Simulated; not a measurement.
# Pressure against volume: LaAg

```cif
data_structure
_symmetry_space_group_name_H-M 'P 1'
_symmetry_Int_Tables_number 1
_cell_length_a 3.8080
_cell_length_b 3.8080
_cell_length_c 3.8183
_cell_angle_alpha 90.000
_cell_angle_beta 90.000
_cell_angle_gamma 90.000
_cell_volume 55.37
loop_
_atom_site_label
_atom_site_type_symbol
_atom_site_fract_x
_atom_site_fract_y
_atom_site_fract_z
_atom_site_occupancy
La1 La 0.50000 0.50000 0.50000 1
Ag1 Ag 0.00000 0.00000 0.00000 1
```

The runs use the primitive cell with vectors (3.808, 0.000, 0.000), (0.000, 3.808, 0.000), (0.000, 0.000, 3.818) Å, to which the k mesh refers.

Structure from Materials Project entry mp-1948 (possibly hypothetical), not relaxed further.

No spin–orbit coupling, which matters for the heavy atoms here.

All numbers are computed: DFT, PBEsol, all-electron LAPW, scalar-relativistic; DFT, PBEsol, PAW with the program's default frozen-core files, scalar-relativistic.

For LAPW: a Γ-centred 10×10×10 k mesh, Fermi–Dirac smearing of 0.05 eV, basis error target 1 meV/atom, no spin polarisation. PAW takes a cutoff of 420 eV at this cell (files made with PBE, cores remade for this functional). The runs share mesh, smearing and spin set-up. Plane-wave (PAW) pressures include the program's estimate of the Pulay term.

The cell above is scaled evenly, with fractional coordinates and shape held.

```
V/V(cell)  V (Å³/atom)  P, LAPW (GPa)  P, PAW (GPa)  free energy over the lowest listed, PAW (meV/atom)
   0.9405       26.037           0.89          0.88                                                 0.0
   0.9800       27.130          -1.41         -1.42                                                 2.1
   1.0000       27.684          -2.41         -2.42                                                 8.8
   1.0200       28.238              ?             ?                                                   ?
   1.0600       29.345          -4.83         -4.84                                                47.1
```

(1) Fill in the row V/V(cell) = 1.0200.

(2) What do Birch–Murnaghan fits to the pressures give?

Answers

(1) P, LAPW (GPa) = -3.30, P, PAW (GPa) = -3.31, free energy over the lowest listed, PAW (meV/atom) = 18.7.

(2) LAPW: V0 = 26.43 Å³/atom, B0 = 57 GPa, B0′ = 4.1; PAW: V0 = 26.43 Å³/atom, B0 = 57 GPa, B0′ = 4.1.

Cost: 10 timed runs behind this (inputs of 2 atoms) needed 8.5 to 39 s of wall time each (median 25 s), on one thread (processor not recorded). The program was a development build.
